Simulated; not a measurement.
A run of the program is set up as follows.

input.yaml

```yaml
crystal:
  lattice:
    - [-0.01742837, 1.81563267, 1.81065737]
    - [1.83100899, -0.01704057, 1.81026957]
    - [1.85589832, 1.84013421, -0.04192991]
  atoms:
    - { symbol: Cr, position: [0.0, 0.0, 0.0] }
hamiltonian:
  xc: pbe
  pseudopotentials: { kind: paw }
kpoints:
  mp_grid: { grid: [12, 12, 12] }
scf:
  occupations: { method: fermi_dirac, width: 0.05 }
output:
  forces: true
  stress: true
  eigenvalues: true
```

Potentials or basis: built-in PAW.

Launch:

```sh
$ dft run input.yaml --threads 2 --pin off --max-ram 5632MiB --backend cpu --events-out ev --progress --plain --runs-dir out
```

Problem. What does it give for the band gap on the k mesh?

Solution. None (metal or under the smearing width).

Problem. What does it give for the pressure?

Solution. -10.2 GPa.

Stress tensor (GPa, compression positive):
```
 -8.61   0.04  -2.03
  0.04 -10.50  -2.09
 -2.03  -2.09 -11.37
```

Caveat: the run has no spin polarisation. Spin polarisation is off, so any magnetic state and its effect on volume and gap are missing.

Run time: the PBE single point behind this took 2.8 s of wall time on 2 threads of Arm Neoverse V2, with a peak memory of 0.4 GiB. The host was shared, so the time is rough. The program was a development build.
